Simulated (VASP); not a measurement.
Crystal: CaHI.

```
CELL_PARAMETERS angstrom
4.07100 0.00000 0.00000
0.00000 4.07100 0.00000
0.00000 0.00000 8.94100
ATOMIC_POSITIONS crystal
I 0.50000 0.00000 0.32500
I 0.00000 0.50000 0.67500
Ca 0.50000 0.00000 0.84000
Ca 0.00000 0.50000 0.16000
H 0.50000 0.50000 0.00000
H 0.00000 0.00000 0.00000
```

- Program: VASP 6.6.1
- Task: single point
- Functional: PBEsol
- Potentials or basis: VASP PAW PBE potentials, release 64 (I, Ca_sv, H)
- Cutoff: 520 eV
- k mesh: 7 × 7 × 3
- Occupations: fermi-dirac, width 0.05 eV
- Spin: no spin polarisation

On this cell: pressure -2.7 GPa; largest force 0.854 eV/Å; band gap on the k mesh 3.24 eV, indirect (least direct gap 3.28 eV).

The same run follows on a disturbed copy (atoms moved at random, drawn with an rms of 0.05 Å):

```xyz
6
Lattice="4.0710 0.0000 0.0000 0.0000 4.0710 0.0000 0.0000 0.0000 8.9410" Properties=species:S:1:pos:R:3 pbc="T T T"
I     2.0323   -0.0416    2.9599
I     0.0075    2.0647    6.0414
Ca    2.0711   -0.0204    7.5087
Ca   -0.0216    2.0582    1.4517
H     2.0200    2.0551   -0.0232
H     0.0202   -0.0519    0.0002
```

Q: What changes?

A: The energy moves by +6.0 meV/atom; pressure -2.8 GPa; largest force 0.877 eV/Å; band gap on the k mesh 3.21 eV, indirect (least direct gap 3.23 eV).

Forces in eV/Å, atoms in the order of the input:
```
I   -0.018  0.102 -0.128
I    0.034 -0.097  0.025
Ca  -0.084  0.074  0.851
Ca   0.058 -0.112 -0.868
H    0.050 -0.058  0.081
H   -0.041  0.091  0.039
```

Stress tensor (GPa, compression positive):
```
-2.61 -0.02  0.04
-0.02 -2.65  0.21
 0.04  0.21 -3.08
```

Caveats: the PAW data sets were made with another functional, which shifts forces and pressure a little; spin-orbit coupling is left out, which moves the levels of the heavy elements; an odd mesh through Γ misses points on the zone boundary, where band edges often lie.

Run times: of two timed runs behind this (PBEsol single point; inputs of 6 atoms), the shorter needed 32 s of wall time and the longer 1.7 min, on 2 MPI ranks of Intel Xeon Platinum 8488C (Sapphire Rapids). Launch command: `mpirun -np 2 vasp_std > vasp.out`. The hosts were shared, so the times are rough.
